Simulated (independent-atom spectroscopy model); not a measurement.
Microprobe k-ratios of Ni₃Sb

Material: Ni₃Sb, density 9.498 g/cm³ (from a cell in the Crystallography Open Database). k-ratios are calculated against notional pure-element standards by Monte Carlo with 8000 tracks; absorption is included, secondary fluorescence is not, and H to Be give no line.

Beam 25 keV at normal incidence, take-off angle 52.5°.

```csv
line,mass share (%),k-ratio,k / mass fraction,escaping fraction,mean depth (nm)
Ni Kα,59.1,0.603,1.02,0.93,350
Sb Lα,40.9,0.373,0.91,0.82,400
```

Run: 1.0 s of CPU time on 1 thread of Intel(R) Xeon(R) Processor @ 2.60GHz (shared host), peak memory 0.87 GiB. The time includes the standards where they had not yet been cached.
